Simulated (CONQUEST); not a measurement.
# VPbO3 (Pm-3m) in CONQUEST: reference runs, part 2 of 2

CONQUEST 1.3.

### Step 3. Single point, PBE, collinear spin, ferromagnetic start (atoms moved at random, drawn with an rms of 0.05 Å)

The input, Conquest_input:

```
IO.Title VPbO3
IO.Coordinates coords.dat
IO.FractionalAtomicCoords T
IO.Iprint 2
IO.Iprint_init 1
General.NumberOfSpecies 3
General.PseudopotentialType hamann
AtomMove.TypeOfRun static
AtomMove.FullStress T
Grid.GridCutoff 150
DM.SolutionMethod diagon
Diag.MPMesh T
Diag.GammaCentred T
Diag.MPMeshX 7
Diag.MPMeshY 7
Diag.MPMeshZ 7
Diag.kT 0.00183747
minE.SCTolerance 1e-6
SC.MaxIters 100
IO.AtomChargeOutput T
Spin.SpinPolarised T
Spin.FixSpin F
SC.LinearMixingFactor 0.3
SC.MaxPulay 8
%block ChemicalSpeciesLabel
1 207.200 Pb
2 50.940 V
3 16.000 O
%endblock
%block Pb
Atom.SpinNeUp 7.0000
Atom.SpinNeDn 7.0000
%endblock
%block V
Atom.SpinNeUp 7.5000
Atom.SpinNeDn 5.5000
%endblock
%block O
Atom.SpinNeUp 3.0000
Atom.SpinNeDn 3.0000
%endblock
```

The input, coords.dat:

```
    7.4314840454     0.0000000000     0.0000000000
    0.0000000000     7.4314840454     0.0000000000
    0.0000000000     0.0000000000     7.4314840454
5
  0.0059430000   0.0038490000   0.9950290000 1 T T T
  0.5129280000   0.4998170000   0.5136490000 2 T T T
  0.5069660000   0.0020870000   0.5068190000 3 T T T
  0.9941930000   0.5032640000   0.5000570000 3 T T T
  0.5083510000   0.4950750000   0.9968160000 3 T T T
```

Potentials or basis: PseudoDojo NC PBE, DZP, grid cutoff 150 Ha.

Launch:

```
OMP_NUM_THREADS=1 Conquest
```

The log of the run:

```text
Simulation cell dimensions:     7.4315 a0 x     7.4315 a0 x     7.4315 a0

      Atomic coordinates (a0)
         Atom         X         Y         Z  Species
            1    0.0442    0.0286    7.3945        1
            2    3.8118    3.7144    3.8172        2
            3    3.7675    0.0155    3.7664        3
            4    7.3883    3.7400    3.7162        3
            5    3.7778    3.6791    7.4078        3

         Monkhorst-Pack mesh:   7 x   7 x   7 gamma-centred
        This calculation includes non-local pseudopotentials,
         with a maximum core radius of      7.77591621

    Job title: VPbO3
    Job to be run: static calculation

    Ground state search:
      Support functions represented with PAO basis
      1:1 PAO to SF mapping
      Spin-polarised electrons; population difference free
      Solving for the K matrix using diagonalisation
      Using Fermi-Dirac smearing

    Integration grid size:     48 x   48 x   48

    Integration grid spacing:  0.155 a0 x 0.155 a0 x 0.155 a0

    Number of species:  3
    --------------------------------------------------------
    |   #  mass (au)  Charge (e)  SF Rad (a0)  NSF  Label  |
    --------------------------------------------------------
    |   1    207.200      14.000        7.741   18  Pb     |
    |   2     50.940      13.000        8.051   19  V      |
    |   3     16.000       6.000        5.109   13  O      |
    --------------------------------------------------------
          SCF tolerance:                 0.00000100
          SCF iterations:               100

    The functional used will be GGA PBE96

           radial cut-off to be used is taken to be max PAO cut-off radius for this species:    7.541172

           greatest ang. mom. for making density from PAOs:  2

           radial cut-off to be used is taken to be max PAO cut-off radius for this species:    7.775916

           greatest ang. mom. for making density from PAOs:  2

           radial cut-off to be used is taken to be max PAO cut-off radius for this species:    4.914330

           greatest ang. mom. for making density from PAOs:  2
    Minimum blocs/proc is     1728. Maximum blocs/proc is     1728
    set_atom_dens: In set_atomic_density, electrons (spin=1):      23.500000000000
    set_atom_dens: In set_atomic_density, electrons (spin=2):      21.500000000000
 matrix_size & matrix_size_padH =           76          76

    Screened ion int: energy:    -150.134514575559 Ha

    new_SC_potl: Starting.  Tolerance:  0.10000E-05

    PulayMixSC: Starting Pulay mixing, A_up =  0.300 A_dn =  0.300
    PulayMixSC: Spin populations are to be relaxed.
          Harris-Foulkes Energy            :      -194.051021538832686 Ha
          GroundState Energy (E-(1/2)TS)   :      -194.051401163331150 Ha
          Free Energy (E-TS)               :      -194.051780787829586 Ha
          DFT Total Energy                 :      -193.363694428070204 Ha
          Total number of electrons        :        45.000000000000185
          Number of electrons spin up      :        23.500000000000284
          Number of electrons spin down    :        21.499999999999901
          Spin polarisation (NeUP - NeDN)  :         2.000000000000384
    PulayMixSC: Pulay iteration     1 residual:              0.95096E-02
          Harris-Foulkes Energy            :      -193.900058777493172 Ha
          GroundState Energy (E-(1/2)TS)   :      -193.900471811684469 Ha
          Free Energy (E-TS)               :      -193.900884845875737 Ha
          DFT Total Energy                 :      -193.629470755878600 Ha
          Total number of electrons        :        45.000007513190653
          Number of electrons spin up      :        23.350003657196883
          Number of electrons spin down    :        21.650003855993774
          Spin polarisation (NeUP - NeDN)  :         1.699999801203109
    PulayMixSC: Pulay iteration     2 residual:              0.55558E-02
          Harris-Foulkes Energy            :      -193.873786417118936 Ha
          GroundState Energy (E-(1/2)TS)   :      -193.874166593133282 Ha
          Free Energy (E-TS)               :      -193.874546769147656 Ha
          DFT Total Energy                 :      -193.828704257282993 Ha
[... 104 lines left out ...]
          Harris-Foulkes Energy            :      -193.865273954127815 Ha
          GroundState Energy (E-(1/2)TS)   :      -193.865716980665042 Ha
          Free Energy (E-TS)               :      -193.866160007202296 Ha
          DFT Total Energy                 :      -193.865273949023305 Ha
          Total number of electrons        :        45.000027665057118
          Number of electrons spin up      :        22.970600882676663
          Number of electrons spin down    :        22.029426782380455
          Spin polarisation (NeUP - NeDN)  :         0.941174100296209
    PulayMixSC: Pulay iteration    15 residual:              0.13593E-05
          Harris-Foulkes Energy            :      -193.865274050326803 Ha
          GroundState Energy (E-(1/2)TS)   :      -193.865717073537041 Ha
          Free Energy (E-TS)               :      -193.866160096747308 Ha
          DFT Total Energy                 :      -193.865274048711285 Ha
          Total number of electrons        :        45.000027588142402
          Number of electrons spin up      :        22.970534796360081
          Number of electrons spin down    :        22.029492791782321
          Spin polarisation (NeUP - NeDN)  :         0.941042004577760
    PulayMixSC: Pulay iteration    16 residual:              0.79949E-06
    PulayMixSC: Reached SCF tolerance of  0.79949E-06 after     16 iterations
      | Number of electrons (u/d)=        22.970535       22.029493
      |* band energy as 2Tr[K.H] =       -36.282852755276018 Ha
      |  screened ion-ion energy =      -150.134514575559308 Ha
      |  Ha correction           =        -0.368519661138115 Ha
      |  XC correction           =        -7.079382181749097 Ha
      | GS Energy as E-(1/2)TS   =      -193.865717073537041 Ha
      | Free Energy as E-TS      =      -193.866160096747308 Ha
      |* Harris-Foulkes energy   =      -193.865274050326803 Ha
      |* DFT total energy        =      -193.865274048711285 Ha
      |  estimated accuracy      =        -0.000000001615518 Ha

    force: Forces on atoms (Ha/a0)
    force:  Atom   X              Y              Z
    force:     1   0.0009597249  -0.0004115579   0.0028804668
    force:     2  -0.0026922695   0.0006385991  -0.0059478787
    force:     3  -0.0033941409  -0.0022896722  -0.0019460517
    force:     4   0.0094723636  -0.0011246449   0.0006664024
    force:     5  -0.0038582584   0.0025073803   0.0048722174

    force: Maximum force :        0.00947236(Ha/a0) on atom         4 in x direction
    force: Force Residual:        0.00647019 Ha/a0
    force: Total stress:          1.10855362     0.04603557     0.02351277 GPa
                             0.04603557     1.49746163    -0.17204303
                             0.02351277    -0.17204303     1.26652292
    force: Average pressure:     -1.29084606 GPa

    force: Finished force
    get_E_and_F: Change in energy during last step of electronic optimisation: -0.96199E-07

    BIBLIOGRAPHY: Please consider citing the following references in the conquest.bib file

    CONQUEST:         Bowler2002pt, Miyazaki2004, Nakata2020
    Basis:            Bowler2019
    DM:               Bowler:2006xr
    Pseudopotentials: Hamann2013, Bowler2019
    XC functional:    Perdew1996
```

Wall time 5.2 min (1 thread of INTEL XEON PLATINUM 8581C at 2.30GHz (Emerald Rapids), shared host); peak memory 1.3 GiB.

What came out:

| Item | Value |
| --- | --- |
| Free energy | -5275.3670 eV |
| Pressure | -1.3 GPa |
| Largest force | 0.492 eV/Å |
| Band gap on the k mesh | none (metal or under the smearing width) |
| Net moment | 0.94 μB per cell |
| Site moments | Pb -0.02; V +1.11; O -0.05 μB |
| Mulliken charges | Pb +1.20; V +1.19; O -0.80, -0.79 e |

Forces in eV/Å, atoms in the order of the input:
```
Pb   0.049 -0.021  0.148
V   -0.138  0.033 -0.306
O   -0.175 -0.118 -0.100
O    0.487 -0.058  0.034
O   -0.198  0.129  0.251
```

Levels at points of the mesh, in eV from the Fermi level:
Spin up:
| k point | band 19 | band 20 | band 21 | band 22 | band 23 | band 24 | band 25 | band 26 | band 27 | band 28 |
| --- | --- | --- | --- | --- | --- | --- | --- | --- | --- | --- |
| (0.00, 0.00, 0.00) | -2.89 | -2.62 | -2.58 | -2.56 | -1.20 | -1.20 | -1.10 | 0.91 | 0.95 | 6.18 |
Spin down:
```
           k point  band 19  band 20  band 21  band 22  band 23  band 24  band 25  band 26
(0.00, 0.00, 0.00)    -2.92    -2.64    -2.60    -2.58    -0.03    -0.02     0.02     1.52
```

Caveat: Mulliken charges move with the basis; the basis of atomic orbitals isn't converged, which shifts pressures, moduli and gaps; semilocal functionals often make such compounds metallic where correlation or magnetic order opens a gap, which also shifts bond lengths.
